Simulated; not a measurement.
Structure: a 20-atom cell of As₂S₃ (P2_1/c) from a materials database, at its r2SCAN+rVV10 minimum. Space group P2_1/c (No. 14), monoclinic; a = 4.277 Å, b = 9.634 Å, c = 12.194 Å, β = 110.0° in the conventional setting, 23.60 Å³ an atom. Around As lie 3 S at 2.25–2.30 Å; around As lie 3 S at 2.27–2.29 Å; around S lie 2 As at 2.29–2.30 Å; around S lie 2 As at 2.28–2.29 Å; around S lie 2 As at 2.25–2.27 Å.

The questions ask for values computed with an electronic-structure code on this geometry. Non-magnetic throughout; all numbers are computed.

(1) What gap does r2SCAN give, and where are the band edges?

(2) How does the gap change from r2SCAN to PBE+SOC (6×4×2)?

(3) Estimate the gap with HSE06 on 4×2×2.

(4) What does PBE0 give for the gap (4×2×2 mesh)?

(5) What do these levels agree on?

Results:

(1) With r2SCAN the valence top lies at Y₂ and the conduction bottom at k = (-0.078, 0.266, 1/3), 2.10 eV higher; the smallest vertical gap, at Γ, is 2.37 eV.

(2) The PBE+SOC gap is indirect, 1.81 eV (Y₂ to k = (-0.078, 0.266, 1/3)), below the direct gap of 2.08 eV at B–Γ (0.60 of the way from B). The gap differs by -0.29 eV from r2SCAN's.

(3) With HSE06 the valence top lies at Y₂ and the conduction bottom at k = (-0.078, 0.266, 1/3), 2.71 eV higher; the smallest vertical gap, at Γ, is 2.94 eV. The gap differs by +0.61 eV from r2SCAN's.

(4) PBE0 gives an indirect gap of 3.40 eV, from Y₂ to k = (-0.078, 0.266, 1/3); the least direct gap is 3.64 eV at Γ. The gap differs by +1.30 eV from r2SCAN's.

(5) Among these functionals the gap stays indirect.

Only the levels marked +SOC include spin-orbit coupling.

Where an edge lies off the special points, it is a point of the mesh or the k point where a search put PBE's edge or least direct gap, reused for the other functionals, whose own edges may lie a little apart.

Coordinates of k points refer to the reciprocal vectors of the primitive cell of the runs.

The meshes of the hybrids are coarse, so their gaps aren't converged to the digits shown.

PBE's own run along the path (1.85 eV) came before the search for the edges and missed one, so it isn't listed.

Time and hardware: 7 timed runs behind this (inputs of 20 atoms) took 17 s to 3.9 min of wall time each (median 56 s), on one NVIDIA H100 GPU, with 2 threads of AMD EPYC 7R13 (Zen 3). Among them: PBE band structure, 21 s; r2SCAN single point, 29 s; r2SCAN+rVV10 relaxation, 56 s; PBE0 single point, 2.6 min; HSE06 single point, 3.9 min. The times give a sense of scale, and aren't a controlled comparison. The hosts were shared with other jobs. The program was a development build.
